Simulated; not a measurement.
**BP: energy against volume in PBE, exact exchange and the RPA**

An exercise on one series of results from a longer session: the logs are not shown, and one member is left open.

Code: an electronic-structure code. PBE orbitals, norm-conserving pseudopotentials, plane waves. The values are computed, spin-unpolarised, and not measurements.

## Starting point

The cell was relaxed beforehand with r2SCAN; volume changes: +0 %, -5 %, +5 %, -10 %, +10 %.

Space group P6_3mc (No. 186), hexagonal; a = 3.191 Å, c = 5.295 Å in the conventional setting, 11.67 Å³ an atom. Around B lie 4 P at 1.96–1.98 Å; around P lie 4 B at 1.96–1.98 Å.

Structure file:

```cif
data_structure
_symmetry_space_group_name_H-M 'P6_3mc'
_symmetry_Int_Tables_number 186
_cell_length_a 3.1908
_cell_length_b 3.1908
_cell_length_c 5.2954
_cell_angle_alpha 90.000
_cell_angle_beta 90.000
_cell_angle_gamma 120.000
_cell_volume 46.69
loop_
_atom_site_label
_atom_site_type_symbol
_atom_site_symmetry_multiplicity
_atom_site_Wyckoff_symbol
_atom_site_fract_x
_atom_site_fract_y
_atom_site_fract_z
_atom_site_occupancy
B1 B 2 b 0.66667 0.33333 0.50043 1
P1 P 2 b 0.66667 0.33333 0.87457 1
```

Set-up of the first run:

Input file input.yaml:

```yaml
crystal:
  lattice:
    - [3.1908163465, 0.0, 0.0]
    - [-1.5954081733, 2.7633280149, 0.0]
    - [0.0, 0.0, 5.2953658972]
  atoms:
    - { symbol: B, position: [0.6666666667, 0.3333333333, 0.5004301988] }
    - { symbol: B, position: [0.3333333333, 0.6666666667, 0.0004301988] }
    - { symbol: P, position: [0.6666666667, 0.3333333333, 0.8745698012] }
    - { symbol: P, position: [0.3333333333, 0.6666666667, 0.3745698012] }
kpoints:
  mp_grid: { grid: [6, 6, 2] }
hamiltonian:
  xc: pbe
  pseudopotentials: { kind: nc }
scf:
  occupations: { method: fixed }
output:
  rpa_energy:
    ecut_chi_ladder: [214, 240, 266, 295, 325]
    long_wavelength: optical_limit
  write_density: true
  write_potential: true
  elf: true
  volumetric_format: npy
basis:
  ecutwfc: 1116.0
```

Among the steps run: The unscaled cell; Volume -5 %; Volume +5 %; Volume -10 %; Volume +10 %.

One of the session's tables, all rows but one given; the rest of the session is left out.

It belongs to the step «The three curves». Energies in meV/atom from the unscaled cell:

```
volume (Å³/atom)   PBE  exact exchange  EXX+RPA  RPA correlation
          10.505  82.6           104.2     64.8            -39.4
          11.089     ?               ?        ?                ?
          11.673   0.0             0.0      0.0              0.0
          12.256   8.8             5.0     17.6             12.6
          12.840  41.6            38.2     59.2             21.0
```

Estimate the missing values for volume (Å³/atom) = 11.089.

Worked estimate for «PBE». A straight line through the neighbours (10.505, 82.6) and (11.673, 0.0) gives 82.6 + (0.0 − 82.6) × (11.089 − 10.505) / (11.673 − 10.505) = 41.3; a parabola fitted to 3 rows on both sides gives 24.6.

The run gave: PBE: 21.9; exact exchange: 30.1; EXX+RPA: 13.0; RPA correlation: -17.1. In «PBE» the line misses by +19.4 and the parabola by +2.7.

Timing: 5 timed runs behind this (inputs of 4 atoms) took 6.3 to 11 min of wall time each (median 8 min), on one NVIDIA H100 GPU, with 2 threads of AMD EPYC 7R13 (Zen 3). The hosts were shared with other jobs. The program was a development build.
